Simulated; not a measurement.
TaF3:

```
Ta F
1.0
     3.90120    0.00000    0.00000
     0.00000    3.90120    0.00000
     0.00000    0.00000    3.90120
Ta F
1 3
Cartesian
  0.0000 0.0000 0.0000
  0.0000 0.0000 1.9506
  0.0000 1.9506 0.0000
  1.9506 0.0000 0.0000
```

| Property | Result |
| --- | --- |
| Program | unnamed code |
| Task | relaxation of cell and atoms |
| Functional | PBE |
| Potentials or basis | built-in PAW |
| Cutoff | 420 eV (not typed: the program's choice for these potentials) |
| k mesh | 7 × 7 × 7 |
| Occupations | fermi-dirac, width 0.05 eV |
| Spin | no spin polarisation |

At the start: volume 14.84 Å³/atom.

Q: Where does the relaxation end?

A: It ends after 10 steps and the volume is 17.55 Å³/atom (+18.3 %); space group Pm-3m (No. 221, to 0.05 Å).

Step by step:
```
step  energy change (eV)  largest force (eV/Å)  volume (Å³)
   1              0.0000                0.0000        59.37
   2             -0.6465                0.0000        67.82
   3             -0.6504                0.0000        68.70
   4             -0.6501                0.0000        68.86
   5             -0.7367                0.0000        68.86
   6             -0.7414                0.0000        69.95
   7             -0.7408                0.0000        70.18
   8             -0.7454                0.0000        70.18
   9             -0.7453                0.0000        70.22
  10             -0.7454                0.0000        70.22
```

Final structure:
```cif
data_structure
_symmetry_space_group_name_H-M 'P 1'
_symmetry_Int_Tables_number 1
_cell_length_a 4.1255
_cell_length_b 4.1255
_cell_length_c 4.1255
_cell_angle_alpha 90.000
_cell_angle_beta 90.000
_cell_angle_gamma 90.000
_cell_volume 70.22
loop_
_atom_site_label
_atom_site_type_symbol
_atom_site_fract_x
_atom_site_fract_y
_atom_site_fract_z
_atom_site_occupancy
Ta1 Ta 0.00000 0.00000 0.00000 1
F1 F 0.00000 0.00000 0.50000 1
F2 F 0.00000 0.50000 0.00000 1
F3 F 0.50000 0.00000 0.00000 1
```

Caveat: the volume moved by over 15 %; the plane-wave basis is chosen anew once the cell has moved, so the energies of steps on either side of that aren't comparable; the pressure holds a Pulay correction of +0.5 GPa for the finite cutoff.

Cost: a run of the PBE cell relaxation behind this (4 atoms in its input) took 13 s (wall time) on 2 threads of Arm Neoverse V1, with a peak memory of 0.33 GiB. The command was `dft run input.yaml --threads 2 --pin off --max-ram 5632MiB --backend cpu --events-out ev --progress --plain --runs-dir out`. The host was shared with other jobs. The program was a development build.
